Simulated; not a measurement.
Input file:

```yaml
crystal:
  lattice:
    - [4.4620250523, 0.0, 0.0]
    - [-2.2310125262, 3.8642270477, 0.0]
    - [0.0, 0.0, 6.05529259]
  atoms:
    - { symbol: Ba, position: [0.66666667, 0.33333333, 0.75] }
    - { symbol: Ba, position: [0.33333333, 0.66666667, 0.25] }
    - { symbol: H, position: [0.33333333, 0.66666667, 0.75] }
    - { symbol: H, position: [0.66666667, 0.33333333, 0.25] }
    - { symbol: H, position: [0.0, 0.0, 0.5] }
    - { symbol: H, position: [0.0, 0.0, 0.0] }
basis:
  ecutwfc: 420
kpoints:
  mp_grid: { grid: [6, 6, 6] }
hamiltonian:
  xc: pbe
scf:
  occupations: { method: gaussian, width: 0.02 }
output:
  forces: true
  stress: true
  eigenvalues: true
relax:
  adjacent_minimum: "off"
  f_tol: 0.005
  max_steps: 80
  cell: { stress_tol: 0.05 }
```

Run as
```bash
dft run input.yaml --threads 2 --pin off --max-ram 5120MiB --backend cpu --events-out ev --progress --plain --runs-dir out
```

The calculation used DFT PBE, scalar-relativistic, plane waves, PAW.

From the run's log, abridged (final results; tables in files aren't shown):

```
SCF 4 converged in 4 iterations: F = -11965.496899 eV  dr2 = 2.66e-11
SCF converged after 4 iterations
Free energy (F): -11965.496899 eV
Harris-Foulkes:  -11965.496899 eV  (|F-HF|=2.73e-11)
Internal energy: -11965.496899 eV  (E = F + TS)
E sigma→0 (E₀):  -11965.496899 eV
Fermi energy:    7.121342 eV
--- Per-component energies (eV) ---
  E_band       = -116.607963
  E_kinetic    = 390.332066
  E_local      = -587.339743  (includes V_loc(G=0)·N_el)
  E_nonlocal   = 119.064680
  E_hartree    = 177.121386
  E_xc         = -373.236044
  E_vxc        = -319.159002  (∫ρ·V_xc dr)
  E_paw        = -10453.381457  (= ΣΔE_a)
  E_vpaw       = -73.744148  (= ΣTr[D̂ρ^β])
  E_aug_tail   = -0.004636  (compensation charges beyond the density's cutoff)
  E_ewald      = -1238.053152
  E_smearing   =  0.000000  (= −TS)
--- Forces (eV/Å), atoms counted from 1 ---
  atom   1  Ba     0.00000000     0.00000000     0.00000000
  atom   2  Ba     0.00000000     0.00000000     0.00000000
  atom   3  H      0.00000000     0.00000000     0.00000000
  atom   4  H      0.00000000     0.00000000     0.00000000
  atom   5  H      0.00000000     0.00000000     0.00000000
  atom   6  H      0.00000000     0.00000000     0.00000000
--- Stress (GPa, compression-positive) ---
       -0.004316       0.000000       0.000000
        0.000000      -0.004316       0.000000
        0.000000       0.000000      -0.049488
  P = ⅓ Tr σ = -0.0194 GPa (-0.194 kbar)
--- Band table (eV; the first three rows and the last of 28) ---
  k-point 0: bands = ["-20.6451", "-20.4615", "-6.5134", "-5.6659", "-5.6659", "-5.4132", "-5.4132", "-5.3725", "2.0822", "3.3874", "5.8392", "6.2302", "9.2269", "9.2269", "10.2111", "10.2111", "10.2568", "10.2568"]
  k-point 1: bands = ["-20.6331", "-20.4741", "-6.4501", "-5.6494", "-5.6494", "-5.4670", "-5.4305", "-5.4305", "2.2434", "3.4209", "5.7455", "6.2144", "9.0867", "9.0867", "9.9318", "9.9318", "10.5683", "10.6083"]
  k-point 2: bands = ["-20.6001", "-20.5083", "-6.2699", "-5.7077", "-5.6039", "-5.6039", "-5.4776", "-5.4776", "2.6538", "3.4025", "5.6428", "6.0829", "8.9852", "8.9852", "9.4406", "9.4406", "10.1248", "11.2218"]
  k-point 27: bands = ["-20.5140", "-20.5140", "-6.3554", "-6.3554", "-5.8572", "-5.8572", "-5.4532", "-5.4532", "4.5989", "4.5989", "4.8123", "4.8123", "8.0128", "8.0128", "10.7943", "10.7943", "11.3387", "11.3387"]
--- Relaxed structure (3 steps of the walk, 3 accepted, 1 SCFs on fresh bases) ---
  F+E_penalty+E_count = -11965.49689910 eV   max|allowed force component| = 1.537e-17 eV/Å   (the final SCF, on the basis selected at the relaxed cell)
  cell:  # Å, volume = 102.8122 Å³
    - [4.43725522, 0.0, 0.0]
    - [-2.21862761, 3.84277574, 0.0]
    - [0.0, 0.0, 6.02955481]
  atoms:
    - { symbol: Ba, position: [0.66666666, 0.33333333, 0.74999999] }
    - { symbol: Ba, position: [0.33333333, 0.66666666, 0.24999999] }
    - { symbol: H, position: [0.33333333, 0.66666666, 0.74999999] }
    - { symbol: H, position: [0.66666666, 0.33333333, 0.24999999] }
    - { symbol: H, position: [0.0, 0.0, 0.49999999] }
    - { symbol: H, position: [0.0, 0.0, 0.0] }
```

The relaxation met its thresholds.

The run took 6.4 s on 2 threads of Arm Neoverse V2, with other jobs on the host, peak memory 0.38 GiB.